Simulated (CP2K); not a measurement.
## SiC (Moissanite 3C): single point with PBE+D3

**Experimental background.**

“Insight into the structural, elastic and electronic properties of a new orthorhombic 6O-SiC polytype”, 2020, pmc:7200658 quotes, for a bulk crystal of SiC: band gap 2.4 eV (indirect).

SiC (Moissanite 3C):

```xyz
2
Lattice="3.0816 0.0000 0.0000 1.5408 2.6687 0.0000 1.5408 0.8896 2.5161" Properties=species:S:1:pos:R:3 pbc="T T T"
Si    0.0000    0.0000    0.0000
C     4.6224    2.6687    1.8871
```

* Program: CP2K 2026.2
* Task: single point
* Functional: PBE
* Dispersion: D3
* Potentials or basis: POTENTIAL_UZH Si GTH-PBE-q4, C GTH-PBE-q4; TZVP-MOLOPT-PBE-GTH basis
* Density cutoff: 6123 eV
* k mesh: 10 × 10 × 10
* Occupations: fermi-dirac, width 0.05 eV
* Spin: no spin polarisation
* SCF solver: diagonalisation with k points
* Quickstep method: GPW
* EPS_DEFAULT: 1.0E-10
* EPS_SCF: 1.0E-6
* MAX_SCF: 100
* SCF_GUESS: ATOMIC
* k points reduced by the point group: yes
* Mesh centred on Gamma: yes
* CHOLESKY: OFF
* EPS_EIGVAL: 1.0E-7
* MIXING METHOD: BROYDEN_MIXING
* MIXING ALPHA: 0.4
* NBUFFER: 8
* NGRIDS: 5
* Basis sets: Si TZVP-MOLOPT-PBE-GTH-q4, C TZVP-MOLOPT-PBE-GTH-q4
* Potentials: Si GTH-PBE-q4 of POTENTIAL_UZH, C GTH-PBE-q4 of POTENTIAL_UZH
* ADDED_MOS: [10]
* REL_CUTOFF (Ry): 60 Ry
* MIXING BETA (1/bohr): 1.5 1/bohr
* CUTOFF of the grids: 450 Ry
* Cutoff radius of the dispersion sum (A): 20

```json
{
  "Pressure": "0.7 GPa",
  "Band gap on the k mesh": "1.55 eV, indirect (least direct gap 4.73 eV)",
  "Mulliken charges": "Si +0.39; C -0.39 e"
}
```

Levels at points of the mesh, in eV from the valence-band top:
```tsv
k point	band 2	band 3	band 4	band 5	band 6	band 7
(0.00, 0.00, 0.00)	0.00	0.00	0.00	7.02	7.36	7.36
(0.00, 0.00, 0.50)	-8.57	-1.04	-1.04	5.55	7.45	7.45
(0.00, 0.50, 0.50)	-7.82	-3.18	-3.18	1.55	4.38	14.10
```

It took 54 s on 1 thread of Arm Neoverse V1 (shared host), peak memory 0.25 GiB.

Measured gap of SiC: 2.4 eV (indirect; quoted in “Insight into the structural, elastic and electronic properties of a new orthorhombic 6O-SiC polytype”, 2020, pmc:7200658). This calculation gives 1.55 eV (-0.85 eV). The value is that of PBE+D3 in an atomic basis (POTENTIAL_UZH Si GTH-PBE-q4, C GTH-PBE-q4; TZVP-MOLOPT-PBE-GTH basis), whose error adds to the functional's, on a finite k mesh, which can miss the band edges, without temperature or zero-point motion. Semilocal functionals fall short of measured gaps as a rule.

Caveat: Mulliken charges move with the basis; the basis of atomic orbitals isn't converged, which shifts pressures, moduli and gaps.
